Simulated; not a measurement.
**⁸⁵Rb NMR of the central transition in RbLuS2O8**

Cell: a Materials Project structure (computed, not necessarily an observed phase), atoms as given.

Space group P2/c (No. 13); a = 8.9052, b = 5.1168, c = 7.7148 Å, β = 95.28°.

```csv
site,Wyckoff,site symmetry,x,y,z
Rb,2f,2,0.5000,0.1886,0.7500
Lu,2e,2,0.0000,0.8954,0.2500
S,4g,1,0.7890,0.3210,0.3449
O9,4g,1,0.1703,0.4070,0.7007
O10,4g,1,0.6463,0.6828,0.9227
O11,4g,1,0.0809,0.2041,0.0379
O14,4g,1,0.2142,0.1486,0.3124
```

One atom of each set is listed.

All values are calculated (DFT, r2SCAN, plane waves and PAW, scalar-relativistic, 500 eV cutoff, Γ-centred 3×5×3 k-points, Fermi–Dirac smearing 0.02 eV), not measured.

⁸⁵Rb has I = 5/2 and Q = 276.0 mb (Pyykkö 2018); at 18.8 T its Larmor frequency is ν₀ = 77.6 MHz. Only the quadrupole interaction is simulated: positions count from each site's isotropic chemical shift, and shift anisotropy, dipolar and J coupling are left out.

Simulated pattern of one Rb site (static powder, Gaussian broadening 7 kHz):

```json
{"offset (kHz)": "-127.2", "height": "0"}
{"offset (kHz)": "-118.6", "height": "15"}
{"offset (kHz)": "-110.1", "height": "39"}
{"offset (kHz)": "-101.5", "height": "42"}
{"offset (kHz)": "-93.0", "height": "45"}
{"offset (kHz)": "-84.4", "height": "48"}
{"offset (kHz)": "-75.8", "height": "51"}
{"offset (kHz)": "-67.3", "height": "55"}
{"offset (kHz)": "-58.7", "height": "61"}
{"offset (kHz)": "-50.2", "height": "70"}
{"offset (kHz)": "-41.6", "height": "89"}
{"offset (kHz)": "-33.1", "height": "95"}
{"offset (kHz)": "-24.5", "height": "77"}
{"offset (kHz)": "-15.9", "height": "71"}
{"offset (kHz)": "-7.4", "height": "70"}
{"offset (kHz)": "1.2", "height": "68"}
{"offset (kHz)": "9.7", "height": "61"}
{"offset (kHz)": "18.3", "height": "73"}
{"offset (kHz)": "26.8", "height": "100"}
{"offset (kHz)": "35.4", "height": "57"}
{"offset (kHz)": "44.0", "height": "42"}
{"offset (kHz)": "52.5", "height": "37"}
{"offset (kHz)": "61.1", "height": "13"}
{"offset (kHz)": "69.6", "height": "0"}
```

Problem. Which |C_Q| and η does the pattern imply?

Solution. The pattern spans 177 kHz before broadening and its centre of gravity is at -25.2 kHz, which fixes P_Q; the places of the horns and steps fix η. That gives P_Q = 18.1 MHz, |C_Q| = 17.3 MHz and η = 0.52. The sign of C_Q can't be read from the pattern.

The largest force is 0.5 eV/Å, so the atoms aren't at the calculated equilibrium and relaxing them would move these values. Without spin–orbit coupling (the program notes it for Rb) the gradients can shift by some per cent, and by up to a factor of two, as the program warns.

Cost: the run behind this (24 atoms in its input) took 2.3 min of wall time on one thread of Arm Neoverse V2. The command was `dft run input.yaml --threads 1 --pin off --max-ram 2560MiB --backend cpu --events-out ev --progress --plain --runs-dir out`. The host was shared with other jobs. The program was a development build.
